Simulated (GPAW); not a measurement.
The system is SrFeO3.

```xyz
5
Lattice="3.8288 0.0000 0.0000 0.0000 3.8288 0.0000 0.0000 0.0000 3.8288" Properties=species:S:1:pos:R:3 pbc="T T T"
Sr    0.0000    0.0000    0.0000
Fe    1.9144    1.9144    1.9144
O     1.9144    1.9144    0.0000
O     1.9144    0.0000    1.9144
O     0.0000    1.9144    1.9144
```

The cell is a database's computed one.

Base run:

```yaml
Program: GPAW 26.7.0
Functional: RPBE
Potentials_or_basis: the program's PAW data sets (release 1.2.1) made for this functional
Cutoff: 800 eV
Basis: pw
k_mesh: 5 × 5 × 5
Occupations: fermi-dirac, width 0.05 eV
Spin: collinear spin, ferromagnetic start
Starting_moments: "[0.0, 3.0, 0.0, 0.0, 0.0] μB"
```

Its results: pressure 7.9 GPa; net moment 3.11 μB per cell; site moments Sr +0.01; Fe +2.64; O +0.08 μB.

Task: After a change of settings the same cell gave: pressure 6.4 GPa; net moment 3.10 μB per cell; site moments Sr +0.01; Fe +2.63; O +0.08 μB. Which change was it?
A. functional from RPBE to r2SCAN; potentials or basis from the program's PAW data sets (release 1.2.1) made for this functional to GPAW PAW data sets (gpaw-data 1.2.1)
B. functional from RPBE to LDA
C. functional from RPBE to revPBE
D. functional from RPBE to PBEsol; potentials or basis from the program's PAW data sets (release 1.2.1) made for this functional to PAW data sets generated in the run's folder for this functional

Result: C.

Caveats: a cell with one magnetic atom can't hold antiferromagnetic order, which such compounds often take.

Runs at the PBE level aren't shown here.

Timing: 6 timed runs behind this (inputs of 5 atoms) took 2.3 to 5.6 min of wall time each (median 2.4 min), on one thread of Arm Neoverse V2. Of these: LDA band structure, 2.3 min; PBEsol band structure, 2.4 min; revPBE band structure, 2.4 min; RPBE band structure, 2.5 min; r2SCAN band structure, 5.6 min. This isn't a like-for-like benchmark. The hosts were shared with other jobs, which can slow a run.
